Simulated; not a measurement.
Crystal: TiB2.

```
Ti B
1.0
     3.02920    0.00000    0.00000
    -1.51460    2.62336    0.00000
     0.00000    0.00000    3.22840
Ti B
1 2
Direct
  0.00000 0.00000 0.00000
  0.66667 0.33333 0.50000
  0.33333 0.66667 0.50000
```

Base run:

* Program: an electronic-structure code
* Functional: PBEsol
* Potentials or basis: all-electron LAPW, scalar-relativistic
* Cutoff: 282 eV
* Density cutoff: 1126 eV
* Basis error allowed: 0.002 eV/atom
* k mesh: 10 × 10 × 8
* Occupations: fermi-dirac, width 0.05 eV
* Spin: no spin polarisation
* Hubbard terms: Ti d U = 2 eV

Its results: band gap on the k mesh none (metal or under the smearing width); pressure -3.4 GPa.

Task: After a change of settings the same cell gave: band gap on the k mesh none (metal or under the smearing width); pressure 2.9 GPa. Which change was it?
A. potentials or basis from all-electron LAPW, scalar-relativistic to all-electron PAW datasets made for the crystal; hubbard terms from Ti d U = 2 eV to none
B. hubbard terms from Ti d U = 2 eV to Ti d U = 6 eV
C. hubbard terms from Ti d U = 2 eV to Ti d U = 8 eV
D. basis error allowed from 0.002 eV/atom to 0.001 eV/atom; hubbard terms from Ti d U = 2 eV to none

Result: C.

Caveats: U is the effective U less J, on atomic orbitals that reach past the spheres; U without spin polarisation on a metal has little footing; the U is typed as a test and isn't derived for this compound.

Not every run made on this cell is shown here.

Timing: 9 timed runs behind this (inputs of 3 atoms) needed 4.3 to 10 s of wall time each (median 5.1 s), on 2 threads of various Arm Neoverse and Intel Xeon processors. Of these: PBEsol band structure, 4.3 s; PBEsol single point, 10 s. Each time covers all that its run computed. The hosts were shared, so the times are rough. The program was a development build.
